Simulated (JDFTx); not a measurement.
# TiAu (Pm-3m) in JDFTx: reference runs

Reference runs on TiAu: the cell as given and a disturbed copy.

Everything below comes from runs of JDFTx 1.7.0 (patched build). Logs are shortened: lines on timing, memory, paths and dates and some standing lists are left out, and cuts for length are marked. The log counts tension as positive stress, the text compression.

### 1 Starting point

It takes space group Pm-3m (No. 221, cubic). Conventional cell: a = 3.254 Å, b = 3.254 Å, c = 3.254 Å, α = 90.00°, β = 90.00°, γ = 90.00°. Au (site symmetry m-3m) is surrounded by 8 Ti at 2.82 Å. Around Ti (site symmetry m-3m) lie 8 Au at 2.82 Å.

Measurements of this composition are mostly on another form, of space group No. 51.

### 2 Single point, PBE

TiAu.in

```
lattice \
    6.1491688095     0.0000000000     0.0000000000 \
    0.0000000000     6.1491688095     0.0000000000 \
    0.0000000000     0.0000000000     6.1491688095
coords-type Lattice
ion Au     0.0000000000     0.0000000000     0.0000000000 1
ion Ti     0.5000000000     0.5000000000     0.5000000000 1

ion-species pseudo/Au.upf
ion-species pseudo/Ti.upf
elec-cutoff 42 336
elec-ex-corr gga-PBE
kpoint-folding 8 8 8
elec-smearing Fermi 0.0018374661
elec-n-bands 22
electronic-SCF nIterations 100 energyDiffThreshold 1e-09
electronic-minimize nIterations 30 energyDiffThreshold 1e-7
converge-empty-states yes
forces-output-coords Cartesian

dump-name run.$VAR
dump End Ecomponents EigStats BandEigs Kpoints Forces Stress ElecDensity Dtot KEdensity
```

Potentials or basis: PseudoDojo-SR-PBE-0.5-standard.

The run is started by

```
$ jdftx -c 1 -i TiAu.in -o TiAu.out
```

What it wrote:

```text
*************** JDFTx 1.7.0 (patched build) ***************

Input parsed successfully to the following command list (including defaults):
[... the input with its defaults ...]

---------- Setting up symmetries ----------

Found 48 point-group symmetries of the bravais lattice
Found 48 space-group symmetries with basis
Applied RMS atom displacement 0 bohrs to make symmetries exact.

---------- Initializing the Grid ----------
R =
[      6.14917            0            0  ]
[            0      6.14917            0  ]
[            0            0      6.14917  ]
unit cell volume = 232.514
G =
[    1.02179          0          0  ]
[          0    1.02179          0  ]
[          0          0    1.02179  ]
Minimum fftbox size, Smin = [  52  52  52  ]
Chosen fftbox size, S = [  54  54  54  ]

---------- Initializing tighter grid for wavefunction operations ----------
R =
[      6.14917            0            0  ]
[            0      6.14917            0  ]
[            0            0      6.14917  ]
unit cell volume = 232.514
G =
[    1.02179          0          0  ]
[          0    1.02179          0  ]
[          0          0    1.02179  ]
Minimum fftbox size, Smin = [  36  36  36  ]
Chosen fftbox size, S = [  36  36  36  ]

---------- Exchange Correlation functional ----------
Initalized PBE GGA exchange.
Initalized PBE GGA correlation.

---------- Setting up pseudopotentials ----------
Width of ionic core gaussian charges (only for fluid interactions / plotting) set to 0

Reading pseudopotential file 'pseudo/Au.upf':
  'Au' pseudopotential, 'PBE' functional
  Generated using ONCVPSP code by D. R. Hamann
  19 valence electrons, 4 orbitals, 7 projectors, 1001 radial grid points, with lMax = 3
    5S    l: 0   occupation:  2.0   eigenvalue: -3.982491
    5P    l: 1   occupation:  6.0   eigenvalue: -2.196962
    5D    l: 2   occupation: 10.0   eigenvalue: -0.252734
    6S    l: 0   occupation:  1.0   eigenvalue: -0.211760
  Core radius for overlap checks: 1.57 bohrs.

Reading pseudopotential file 'pseudo/Ti.upf':
  'Ti' pseudopotential, 'PBE' functional
  Generated using ONCVPSP code by D. R. Hamann
  12 valence electrons, 4 orbitals, 6 projectors, 1001 radial grid points, with lMax = 2
    3S    l: 0   occupation:  2.0   eigenvalue: -2.301740
    3P    l: 1   occupation:  6.0   eigenvalue: -1.428110
    3D    l: 2   occupation:  2.0   eigenvalue: -0.156511
    4S    l: 0   occupation:  2.0   eigenvalue: -0.164159
  Core radius for overlap checks: 1.61 bohrs.

Initialized 2 species with 2 total atoms.

Folded 1 k-points by 8x8x8 to 512 k-points.

---------- Setting up k-points, bands, fillings ----------
Reduced to 35 k-points under symmetry.
Computing the number of bands and number of electrons
Calculating initial fillings.
nElectrons:  31.000000   nBands: 22   nStates: 35

----- Setting up reduced wavefunction bases (one per k-point) -----
average nbasis = 3023.459 , ideal nbasis = 3022.854

---------- Setting up ewald sum ----------
Optimum gaussian width for ewald sums = 2.185520 bohr.
Real space sum over 1331 unit cells with max indices [  5  5  5  ]
Reciprocal space sum over 2197 terms with max indices [  6  6  6  ]

---------- Allocating electronic variables ----------
Initializing wave functions:  linear combination of atomic orbitals
Note: number of bands (22) exceeds available atomic orbitals (20)
Au pseudo-atom occupations:   s ( 2 1 )  p ( 6 )  d ( 10 )
Ti pseudo-atom occupations:   s ( 2 2 )  p ( 6 )  d ( 2 )
	FillingsUpdate:  mu: +0.810823604  nElectrons: 31.000000
LCAOMinimize: Iter:   0  F: -196.0016341778994331  |grad|_K:  9.848e-03  alpha:  1.000e+00
	FillingsUpdate:  mu: +0.626088832  nElectrons: 31.000000
LCAOMinimize: Iter:   1  F: -196.0860161691473991  |grad|_K:  3.966e-03  alpha:  4.345e-01  linmin:  1.409e-01  cgtest: -1.634e+00
LCAOMinimize: 	Bad step direction: g.d > 0.
[... 16 lines of inner loops ...]
LCAOMinimize: Iter:   6  F: -196.1358835044420346  |grad|_K:  1.523e-06  alpha:  9.800e-01  linmin:  4.630e-04  cgtest: -3.970e-03
	FillingsUpdate:  mu: +0.694166976  nElectrons: 31.000000
LCAOMinimize: Iter:   7  F: -196.1358835116056412  |grad|_K:  5.638e-07  alpha:  3.646e-01  linmin: -2.037e-05  cgtest:  2.470e-03
LCAOMinimize: Converged (|Delta F|<1.000000e-06 for 2 iters).

-------- Electronic minimization -----------
Will mix electronic density at each iteration.
	FillingsUpdate:  mu: +0.694166976  nElectrons: 31.000000
	FillingsUpdate:  mu: +0.674572872  nElectrons: 31.000000
SCF: Cycle:  0   F: -196.188003267000624   dF: -5.212e-02   |Residual|: 1.725e-01   |deigs|: 5.723e-02
	FillingsUpdate:  mu: +0.638717363  nElectrons: 31.000000
SCF: Cycle:  1   F: -196.223155209228196   dF: -3.515e-02   |Residual|: 6.501e-02   |deigs|: 4.079e-02
	FillingsUpdate:  mu: +0.644309293  nElectrons: 31.000000
SCF: Cycle:  2   F: -196.231252836301252   dF: -8.098e-03   |Residual|: 3.226e-02   |deigs|: 1.344e-02
	FillingsUpdate:  mu: +0.640589399  nElectrons: 31.000000
SCF: Cycle:  3   F: -196.232974228542162   dF: -1.721e-03   |Residual|: 1.212e-02   |deigs|: 4.960e-03
	FillingsUpdate:  mu: +0.640942005  nElectrons: 31.000000
SCF: Cycle:  4   F: -196.232983915529786   dF: -9.687e-06   |Residual|: 2.815e-03   |deigs|: 6.941e-04
	FillingsUpdate:  mu: +0.639882648  nElectrons: 31.000000
SCF: Cycle:  5   F: -196.232971273039084   dF: +1.264e-05   |Residual|: 4.259e-03   |deigs|: 1.554e-03
	FillingsUpdate:  mu: +0.640537490  nElectrons: 31.000000
SCF: Cycle:  6   F: -196.232990715573180   dF: -1.944e-05   |Residual|: 9.180e-04   |deigs|: 8.600e-04
	FillingsUpdate:  mu: +0.640572248  nElectrons: 31.000000
SCF: Cycle:  7   F: -196.232992037577958   dF: -1.322e-06   |Residual|: 2.223e-04   |deigs|: 1.137e-04
	FillingsUpdate:  mu: +0.640574385  nElectrons: 31.000000
SCF: Cycle:  8   F: -196.232992192979964   dF: -1.554e-07   |Residual|: 1.732e-04   |deigs|: 9.004e-06
	FillingsUpdate:  mu: +0.640596052  nElectrons: 31.000000
SCF: Cycle:  9   F: -196.232992289328990   dF: -9.635e-08   |Residual|: 1.744e-05   |deigs|: 2.794e-05
	FillingsUpdate:  mu: +0.640602076  nElectrons: 31.000000
SCF: Cycle: 10   F: -196.232992300032777   dF: -1.070e-08   |Residual|: 5.717e-05   |deigs|: 8.921e-06
	FillingsUpdate:  mu: +0.640596690  nElectrons: 31.000000
SCF: Cycle: 11   F: -196.232992305585242   dF: -5.552e-09   |Residual|: 3.813e-05   |deigs|: 1.288e-05
	FillingsUpdate:  mu: +0.640590677  nElectrons: 31.000000
SCF: Cycle: 12   F: -196.232992307732871   dF: -2.148e-09   |Residual|: 7.733e-06   |deigs|: 1.058e-05
	FillingsUpdate:  mu: +0.640590050  nElectrons: 31.000000
SCF: Cycle: 13   F: -196.232992308013536   dF: -2.807e-10   |Residual|: 4.557e-06   |deigs|: 3.158e-06
	FillingsUpdate:  mu: +0.640590181  nElectrons: 31.000000
SCF: Cycle: 14   F: -196.232992308172356   dF: -1.588e-10   |Residual|: 2.693e-06   |deigs|: 2.067e-06
SCF: Converged (|Delta E|<1.000000e-09 for 2 iters).

Setting wave functions to eigenvectors of Hamiltonian
Converging empty states (this may take a while): |deigs|: 1.134e-04

# Stress tensor in Cartesian coordinates [Eh/a0^3]:
[ -3.80696e-05            0            0  ]
[            0 -3.80696e-05            0  ]
[            0            0 -3.80696e-05  ]

# Ionic positions in lattice coordinates:
ion Au   0.000000000000000   0.000000000000000   0.000000000000000 1
ion Ti   0.500000000000000   0.500000000000000   0.500000000000000 1

# Forces in Cartesian coordinates:
force Au   0.000000000000000  -0.000000000000000  -0.000000000000000 1
force Ti   0.000000000000000   0.000000000000000  -0.000000000000000 1

# Energy components:
   Eewald =     -146.2407428701517347
       EH =       40.3218074950939354
     Eloc =     -135.8034404735724081
      Enl =        3.1269510027254852
      Exc =      -34.7599886136104317
 Exc_core =       11.3456623673227828
       KE =       65.7779895781511215
-------------------------------------
     Etot =     -196.2317615140412386
       TS =        0.0012307941311270
-------------------------------------
        F =     -196.2329923081723564

IonicMinimize: Iter:   0  F: -196.232992308172356  |grad|_K:  2.437e-42
IonicMinimize: Converged (|grad|_K<1.000000e-04).

#--- Lowdin population analysis ---
# oxidation-state Au +0.266
# oxidation-state Ti +0.150

Dumping 'run.eigStats' ...
	eMin: -3.269777 at state 0 ( [ +0.000000 +0.000000 +0.000000 ] spin 0 )
	HOMO: +0.639468 at state 16 ( [ +0.125000 +0.125000 +0.250000 ] spin 0 )
	mu  : +0.640590
	LUMO: +0.640914 at state 12 ( [ +0.000000 +0.375000 +0.375000 ] spin 0 )
	eMax: +1.119883 at state 4 ( [ +0.000000 +0.000000 +0.500000 ] spin 0 )
	HOMO-LUMO gap: +0.001447
	Optical gap  : +0.002710 at state 16 ( [ +0.125000 +0.125000 +0.250000 ] spin 0 )
Done!
```

Run time: 99 s. Hardware: 1 thread of Arm Neoverse V1, shared host; peak memory 0.16 GiB.

Results:

```yaml
Free_energy: -5339.7717 eV
Pressure: 1.1 GPa
Band_gap_on_the_k_mesh: none (metal or under the smearing width)
```

Spin-orbit coupling is left out, which matters for the levels of Au.

### 3 Single point, PBE (atoms moved at random, drawn with an rms of 0.05 Å)

TiAu.in: that of step 2 with these lines changed.

```diff
@@ -5,4 +5,4 @@
 coords-type Lattice
-ion Au     0.0000000000     0.0000000000     0.0000000000 1
-ion Ti     0.5000000000     0.5000000000     0.5000000000 1
+ion Au     0.0042540000    -0.0137810000     0.0073940000 1
+ion Ti     0.5077300000     0.5028980000     0.5017560000 1
```

Potentials or basis: PseudoDojo-SR-PBE-0.5-standard.

The run is started by

```
$ jdftx -c 1 -i TiAu.in -o TiAu.out
```

What it wrote:

```text
*************** JDFTx 1.7.0 (patched build) ***************

Input parsed successfully to the following command list (including defaults):
[... the input with its defaults ...]

---------- Setting up symmetries ----------

Found 48 point-group symmetries of the bravais lattice
Found 1 space-group symmetries with basis
Applied RMS atom displacement 0 bohrs to make symmetries exact.

---------- Initializing the Grid ----------
R =
[      6.14917            0            0  ]
[            0      6.14917            0  ]
[            0            0      6.14917  ]
unit cell volume = 232.514
G =
[    1.02179          0          0  ]
[          0    1.02179          0  ]
[          0          0    1.02179  ]
Minimum fftbox size, Smin = [  52  52  52  ]
Chosen fftbox size, S = [  54  54  54  ]

---------- Initializing tighter grid for wavefunction operations ----------
R =
[      6.14917            0            0  ]
[            0      6.14917            0  ]
[            0            0      6.14917  ]
unit cell volume = 232.514
G =
[    1.02179          0          0  ]
[          0    1.02179          0  ]
[... 103 lines left out ...]
[ -4.29858e-05 -1.14435e-06  3.88721e-07  ]
[ -1.14435e-06 -4.18206e-05  1.82871e-06  ]
[  3.88721e-07  1.82871e-06  -4.2844e-05  ]

# Ionic positions in lattice coordinates:
ion Au   0.004254000000000  -0.013781000000000   0.007394000000000 1
ion Ti   0.507730000000000   0.502898000000000   0.501756000000000 1

# Forces in Cartesian coordinates:
force Au   0.000622746518825   0.002886187470023  -0.000996099559668 1
force Ti  -0.000617124592234  -0.002881261319253   0.001000039510089 1

# Energy components:
   Eewald =     -146.2157423625731099
       EH =       40.3446233979845346
     Eloc =     -135.8519056375024832
      Enl =        3.1271404385337656
      Exc =      -34.7604297586113589
 Exc_core =       11.3456624734870246
       KE =       65.7790594176323538
-------------------------------------
     Etot =     -196.2315920310492743
       TS =        0.0012287971950106
-------------------------------------
        F =     -196.2328208282442858

IonicMinimize: Iter:   0  F: -196.232820828244286  |grad|_K:  1.798e-03
IonicMinimize: None of the convergence criteria satisfied after 0 iterations.

#--- Lowdin population analysis ---
# oxidation-state Au +0.267
# oxidation-state Ti +0.149

Dumping 'run.eigStats' ...
	eMin: -3.269944 at state 0 ( [ +0.000000 +0.000000 +0.000000 ] spin 0 )
	HOMO: +0.639673 at state 89 ( [ +0.125000 -0.250000 -0.125000 ] spin 0 )
	mu  : +0.640533
	LUMO: +0.640841 at state 26 ( [ +0.000000 +0.375000 -0.375000 ] spin 0 )
	eMax: +1.112966 at state 4 ( [ +0.000000 +0.000000 +0.500000 ] spin 0 )
	HOMO-LUMO gap: +0.001168
	Optical gap  : +0.002242 at state 89 ( [ +0.125000 -0.250000 -0.125000 ] spin 0 )
Done!
```

It took 12 min on 1 thread of Arm Neoverse V1, shared host; peak memory 0.83 GiB.

What came out:

```yaml
Free_energy: -5339.7671 eV
Pressure: 1.3 GPa
Largest_force: 0.160 eV/Å
Band_gap_on_the_k_mesh: none (metal or under the smearing width)
```

Forces in eV/Å, atoms in the order of the input:
```
Au   0.032  0.148 -0.051
Ti  -0.032 -0.148  0.051
```

Spin-orbit coupling is left out, which matters for the levels of Au.
